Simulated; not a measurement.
The system is TiRh.

```xyz
2
Lattice="3.1152 0.0000 0.0000 0.0000 3.1152 0.0000 0.0000 0.0000 3.1152" Properties=species:S:1:pos:R:3 pbc="T T T"
Rh    0.0000    0.0000    0.0000
Ti    1.5576    1.5576    1.5576
```

The cell comes from a database or a generator and needn't be the stable form of this composition.

```yaml
Program: an electronic-structure code
Task: relaxation of cell and atoms
Functional: revPBE
Dispersion: D4
Potentials_or_basis: built-in PAW
Cutoff: "420 eV (not typed: the program's choice for these potentials)"
k_mesh: 9 × 9 × 9
Occupations: fermi-dirac, width 0.05 eV
Spin: no spin polarisation
```

At the start: volume 15.12 Å³/atom.

Where does the relaxation end?

It ends after 5 steps and the volume is 14.62 Å³/atom (-3.3 %); space group Pm-3m (No. 221, to 0.05 Å).

The path:
```tsv
step	energy change (eV)	largest force (eV/Å)	volume (Å³)
1	0.0000	0.0000	30.23
2	-0.0046	0.0000	28.38
3	-0.0204	0.0000	29.28
4	-0.0205	0.0000	29.23
5	-0.0200	0.0000	29.23
```

Final structure:
```cif
data_structure
_symmetry_space_group_name_H-M 'P 1'
_symmetry_Int_Tables_number 1
_cell_length_a 3.0804
_cell_length_b 3.0804
_cell_length_c 3.0804
_cell_angle_alpha 90.000
_cell_angle_beta 90.000
_cell_angle_gamma 90.000
_cell_volume 29.23
loop_
_atom_site_label
_atom_site_type_symbol
_atom_site_fract_x
_atom_site_fract_y
_atom_site_fract_z
_atom_site_occupancy
Rh1 Rh 0.00000 0.00000 0.00000 1
Ti1 Ti 0.50000 0.50000 0.50000 1
```

Caveat: the plane-wave basis is chosen anew once the cell has moved, so the energies of steps on either side of that aren't comparable; pairwise dispersion overbinds metals, which lowers pressure and volume; the PAW data sets come from PBE, with cores solved anew for the run's functional, which leaves a small shift of forces and pressure.

The revPBE+D4 cell relaxation behind this (2 atoms in its input) needed 4 s on 2 threads of Arm Neoverse V2, with a peak memory of 0.31 GiB. The command was `dft run input.yaml --threads 2 --pin off --max-ram 5632MiB --backend cpu --events-out ev --progress --plain --runs-dir out`. The host was shared, so the time is rough. The program was a development build.
